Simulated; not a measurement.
Crystal: Pb.

```
Pb
1.0
     0.00000    2.47502    2.47502
     2.47502    0.00000    2.47502
     2.47502    2.47502    0.00000
Pb
1
Direct
  0.00000 0.00000 0.00000
```

| Property | Result |
| --- | --- |
| Program | unnamed code |
| Task | relaxation of cell and atoms |
| Functional | exchange-only PBE |
| Potentials or basis | built-in PAW |
| Cutoff | 420 eV (not typed: the program's choice for these potentials) |
| k mesh | 9 × 9 × 9 |
| Occupations | fermi-dirac, width 0.05 eV |
| Spin | no spin polarisation |

At the start: volume 30.32 Å³/atom.

Task: Where does the relaxation end?

Result: It ends after 8 steps and the volume is 39.94 Å³/atom (+31.7 %); space group Fm-3m (No. 225, to 0.05 Å).

The path:
```tsv
step	energy change (eV)	largest force (eV/Å)	volume (Å³)
1	0.0000	0.0000	30.32
2	-0.2128	0.0000	34.98
3	-0.2600	0.0000	38.07
4	-0.2658	0.0000	39.48
5	-0.2660	0.0000	39.83
6	-0.2675	0.0000	39.83
7	-0.2675	0.0000	39.94
8	-0.2675	0.0000	39.94
```

Final structure:
```
Pb
1.0
     0.00000    2.71302    2.71302
     2.71302    0.00000    2.71302
     2.71302    2.71302    0.00000
Pb
1
Direct
  0.00000 0.00000 0.00000
```

The cell as given is a measured one (30.32 Å³/atom); exchange-only PBE puts the equilibrium volume +31.7 % from it, thermal expansion not counted.

Caveat: the volume moved by over 15 %; the plane-wave basis is chosen anew once the cell has moved, so the energies of steps on either side of that aren't comparable; the volume moved by +32 % from the deposited cell, more than functionals usually miss; the PAW data sets come from PBE, with cores solved anew for the run's functional, which leaves a small shift of forces and pressure.

Timing: the run behind this took 3.7 s of wall time on 2 threads of Arm Neoverse V2, with a peak memory of 0.29 GiB. Command: `dft run input.yaml --threads 2 --pin off --max-ram 5120MiB --backend cpu --events-out ev --progress --plain --runs-dir out`. The host was shared with other jobs. The program was a development build.
